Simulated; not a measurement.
# LuVO₄: Quadrupolar parameters

The cell is a COD entry (listed for 1273 K) whose atoms were relaxed with PBE, the cell held.

```cif
data_LuVO4
_symmetry_space_group_name_H-M 'I4_1/amd:1'
_symmetry_Int_Tables_number 141
_cell_length_a 7.0478
_cell_length_b 7.0478
_cell_length_c 6.3022
_cell_angle_alpha 90.000
_cell_angle_beta 90.000
_cell_angle_gamma 90.000
loop_
_atom_site_label
_atom_site_type_symbol
_atom_site_symmetry_multiplicity
_atom_site_Wyckoff_symbol
_atom_site_fract_x
_atom_site_fract_y
_atom_site_fract_z
Lu Lu 4 a 0.0000 0.5000 0.2500
V V 4 b 0.0000 0.0000 0.5000
O O 16 h 0.0000 0.1872 0.3254
```

One atom of each set is listed; the run and its k-mesh use a cell of 12 atoms with edges of 5.90, 5.90, 5.90 Å.

Level of theory: DFT, PBE, plane waves and PAW, scalar-relativistic, 420 eV cutoff, Γ-centred 5×5×5 k-points, Fermi–Dirac smearing 0.02 eV.

C_Q = eQV_zz/h, which is 24.18 MHz for Q = 1 b and V_zz = 10²¹ V/m²; η = (V_xx − V_yy)/V_zz.

¹⁷⁵Lu: I = 7/2, Q = 3490 mb; V-51: I = 7/2, Q = -52.00 mb; ¹⁷O: I = 5/2, Q = -25.58 mb. Quadrupole moments are those of Pyykkö's year-2017 table.

```json
{"site": "Lu", "atoms": "2", "first shell": "8 O at 2.26–2.44 Å", "V_zz (10²¹ V/m²)": "14.37", "η": "0.00", "C_Q (MHz)": "1213"}
{"site": "V", "atoms": "2", "first shell": "4 O at 1.72 Å", "V_zz (10²¹ V/m²)": "-3.46", "η": "0.00", "C_Q (MHz)": "4.35"}
{"site": "O", "atoms": "8", "first shell": "1 V at 1.72 Å; also 2 Lu at 2.26–2.44 Å", "V_zz (10²¹ V/m²)": "-2.04", "η": "0.92", "C_Q (MHz)": "1.26"}
```

An axis of threefold or higher order runs through Lu and V, so V_zz lies along it and η is zero.

Without spin–orbit coupling the gradients at and beside Lu can be off by some per cent, at some sites by more.

The relaxation (4 steps) took 24 s of wall time (24 s of CPU time) and 0.66 GiB at its peak, on 1 thread of AMD EPYC 9R45 96-Core Processor (Zen 5) (x86_64; 44 cores open to the job, memory cap 2.5 GiB, no GPU), a shared host with a load of 0.7 a core.
